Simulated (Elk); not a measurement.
Bands of GeAs

```
Ge As
1.0
    -1.86660    1.86660    3.02904
     1.86660   -1.86660    3.02904
     1.86660    1.86660   -3.02904
Ge As
1 1
Direct
  0.99805 0.99805 0.00000
  0.41595 0.41595 0.00000
```

Atoms are numbered in the order listed.

Structure from Materials Project entry mp-7591 (possibly hypothetical), not relaxed further.

The calculation used DFT, PBE, all-electron APW+lo, Dirac cores, scalar-relativistic bands (Elk 11.2.3 with local patches).

Sampling and basis: a Γ-centred 12×12×12 k mesh, Fermi–Dirac smearing of 0.0272 eV, R·Kmax = 8 on the mean sphere radius, lmax = 10, no spin polarisation; no run of a second program bears this one out, and levels, gaps and moments can depend on Elk's basis and start.

Points in fractions of the reciprocal vectors of this cell: Γ (0, 0, 0), X (0, 0, 0.5), P (0.25, 0.25, 0.25), N (0, 0.5, 0), M (0.5, 0.5, -0.5), S (0.345, 0.655, -0.345), S0 (-0.345, 0.345, 0.345). The path joins them by straight lines in the order Γ–X–P–N–Γ–M–S–S0–Γ; legs that retrace an earlier one aren't tabulated. Energies are in eV from the Fermi level.

Question: Metal or insulator at this level of theory?

Answer: No gap opens: metallic or semimetallic.

Question: Tabulate bands 13 to 18, counted from the lowest band of the run, along the path.

Answer: 
| k (1/Å) | point | band 13 | band 14 | band 15 | band 16 | band 17 | band 18 |
| --- | --- | --- | --- | --- | --- | --- | --- |
| 0.00 | Γ | -1.13 | -1.13 | -0.70 | 3.16 | 4.53 | 4.53 |
| 0.14 |  | -1.29 | -0.85 | -0.45 | 3.21 | 4.34 | 4.39 |
| 0.28 |  | -1.70 | -1.22 | 0.77 | 3.30 | 3.59 | 4.04 |
| 0.42 |  | -2.22 | -1.75 | 1.55 | 2.57 | 3.57 | 3.85 |
| 0.56 |  | -2.75 | -2.37 | 0.26 | 3.09 | 3.53 | 4.68 |
| 0.70 |  | -3.22 | -3.11 | -1.04 | 2.66 | 4.32 | 6.07 |
| 0.84 |  | -4.05 | -3.59 | -1.93 | 2.31 | 4.99 | 7.58 |
| 0.98 |  | -5.06 | -3.85 | -2.40 | 2.08 | 5.59 | 8.81 |
| 1.12 |  | -5.81 | -3.98 | -2.61 | 1.96 | 5.99 | 9.41 |
| 1.19 | X | -5.94 | -3.99 | -2.63 | 1.94 | 6.05 | 9.47 |
| 1.25 |  | -5.92 | -4.02 | -2.57 | 2.00 | 5.88 | 9.30 |
| 1.38 |  | -5.82 | -4.24 | -2.13 | 2.45 | 4.85 | 8.28 |
| 1.51 |  | -5.62 | -4.59 | -1.43 | 3.26 | 3.61 | 6.93 |
| 1.64 |  | -5.33 | -4.97 | -0.78 | 2.69 | 4.32 | 5.57 |
| 1.71 | P | -5.16 | -5.16 | -0.67 | 2.54 | 4.93 | 4.93 |
| 1.78 |  | -5.10 | -5.06 | -0.69 | 2.49 | 4.98 | 5.00 |
| 1.92 |  | -4.69 | -4.41 | -0.80 | 2.18 | 5.31 | 5.45 |
| 2.06 |  | -3.95 | -3.43 | -0.94 | 1.80 | 5.71 | 5.94 |
| 2.20 |  | -3.03 | -2.36 | -0.94 | 1.46 | 5.21 | 5.76 |
| 2.34 |  | -2.29 | -1.37 | -0.39 | 1.24 | 3.91 | 4.46 |
| 2.48 |  | -2.08 | -0.41 | 0.37 | 1.39 | 2.76 | 3.04 |
| 2.55 | N | -2.07 | -0.19 | 0.42 | 1.61 | 2.51 | 2.71 |
| 2.62 |  | -2.05 | -0.22 | 0.43 | 1.67 | 2.39 | 2.86 |
| 2.76 |  | -1.96 | -0.41 | 0.49 | 2.05 | 2.12 | 3.37 |
| 2.90 |  | -1.77 | -0.64 | 0.54 | 2.01 | 2.64 | 3.94 |
| 3.04 |  | -1.52 | -0.84 | 0.47 | 2.14 | 3.32 | 4.42 |
| 3.19 |  | -1.24 | -0.99 | 0.18 | 2.48 | 3.94 | 4.58 |
| 3.33 |  | -1.08 | -0.99 | -0.32 | 2.88 | 4.35 | 4.52 |
| 3.47 |  | -1.12 | -1.04 | -0.69 | 3.13 | 4.52 | 4.52 |
| 3.54 | Γ | -1.13 | -1.13 | -0.70 | 3.16 | 4.53 | 4.53 |
| 3.61 |  | -1.15 | -1.15 | -0.61 | 3.03 | 4.58 | 4.58 |
| 3.75 |  | -1.36 | -1.36 | -0.27 | 2.49 | 4.93 | 4.93 |
| 3.88 |  | -1.70 | -1.70 | -0.62 | 2.75 | 4.86 | 5.52 |
| 4.02 |  | -2.07 | -2.07 | -1.49 | 3.83 | 4.35 | 6.21 |
| 4.16 |  | -2.40 | -2.40 | -2.33 | 3.93 | 5.22 | 6.90 |
| 4.30 |  | -2.95 | -2.66 | -2.66 | 3.62 | 6.70 | 7.48 |
| 4.44 |  | -3.31 | -2.82 | -2.82 | 3.43 | 7.90 | 7.90 |
| 4.58 | M | -3.43 | -2.88 | -2.88 | 3.36 | 8.05 | 8.05 |
| 4.71 |  | -4.07 | -2.81 | -2.24 | 3.65 | 7.57 | 7.77 |
| 4.84 |  | -4.77 | -2.62 | -1.49 | 4.47 | 6.54 | 7.10 |
| 4.97 |  | -5.14 | -2.29 | -0.81 | 5.40 | 5.56 | 6.42 |
| 5.10 | S | -5.14 | -1.85 | -0.17 | 4.29 | 5.16 | 6.95 |
| 5.23 |  | -4.84 | -1.53 | 0.24 | 3.65 | 4.43 | 6.13 |
| 5.37 |  | -4.14 | -1.11 | 0.74 | 2.93 | 3.26 | 5.03 |
| 5.50 |  | -3.17 | -0.64 | 1.23 | 2.01 | 2.22 | 3.99 |
| 5.64 |  | -2.25 | -0.26 | 0.62 | 1.70 | 2.21 | 3.05 |
| 5.77 |  | -2.25 | -0.26 | 0.62 | 1.70 | 2.21 | 3.05 |
| 5.91 |  | -3.17 | -0.64 | 1.23 | 2.01 | 2.22 | 3.99 |
| 6.05 |  | -4.14 | -1.11 | 0.74 | 2.93 | 3.26 | 5.03 |
| 6.18 |  | -4.84 | -1.53 | 0.24 | 3.65 | 4.43 | 6.13 |
| 6.32 | S0 | -5.14 | -1.85 | -0.17 | 4.29 | 5.16 | 6.95 |
| 6.45 |  | -4.83 | -1.27 | 0.53 | 3.23 | 4.25 | 6.19 |
| 6.59 |  | -4.32 | -0.61 | 1.28 | 2.32 | 3.37 | 5.47 |
| 6.73 |  | -3.68 | -0.02 | 1.72 | 2.07 | 2.57 | 4.84 |
| 6.86 |  | -2.95 | 0.05 | 1.82 | 1.87 | 2.87 | 4.34 |
| 7.00 |  | -2.21 | -0.32 | 1.12 | 2.63 | 3.40 | 4.08 |
| 7.14 |  | -1.53 | -0.70 | 0.43 | 3.40 | 3.49 | 4.16 |
| 7.27 |  | -1.01 | -0.97 | -0.30 | 3.26 | 4.16 | 4.32 |
| 7.41 |  | -1.11 | -0.99 | -0.73 | 3.17 | 4.49 | 4.50 |
| 7.48 | Γ | -1.13 | -1.13 | -0.70 | 3.16 | 4.53 | 4.53 |

The Elk run behind this (2 atoms in its input) needed 5.1 min of wall time on one thread of Arm Neoverse V1. Command: `OMP_NUM_THREADS=1 elk`. The host was shared, so the time is rough.
